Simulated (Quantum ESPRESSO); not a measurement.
TaRu:

```
Ta Ru
1.0
     1.65412   -2.34161    0.00000
     1.65412    2.34161    0.00000
     0.00000    0.00000    4.16242
Ta Ru
1 1
Direct
  0.50000 0.50000 0.50000
  0.00000 0.00000 0.00000
```

The cell comes from a database or a generator and needn't be the stable form of this composition.

Base run:

```yaml
Program: Quantum ESPRESSO 7.5
Functional: PBEsol
Potentials_or_basis: PseudoDojo 0.4.1 SR PBEsol standard
Cutoff: 1143 eV
Density_cutoff: 4572 eV
k_mesh: 10 × 10 × 7
Occupations: fermi-dirac, width 0.05 eV
Spin: no spin polarisation
```

Its results: band gap on the k mesh none (metal or under the smearing width); pressure -8.5 GPa.

Task: The run is repeated on the same cell with these changes: potentials or basis from PseudoDojo 0.4.1 SR PBEsol standard to GBRV 1.5 PBEsol; cutoff from 1143 eV to 762 eV; density cutoff from 4572 eV to 6095 eV. What comes out?

Result: Band gap on the k mesh none (metal or under the smearing width); pressure -9.0 GPa.

Caveats: spin-orbit coupling is left out, which moves the levels of the heavy elements.

Cost: of two timed runs behind this (PBEsol band structure; inputs of 2 atoms), the shorter took 74 s of wall time and the longer 95 s, on 2 MPI ranks of Arm Neoverse N1. The hosts were shared with other jobs, which can slow a run.
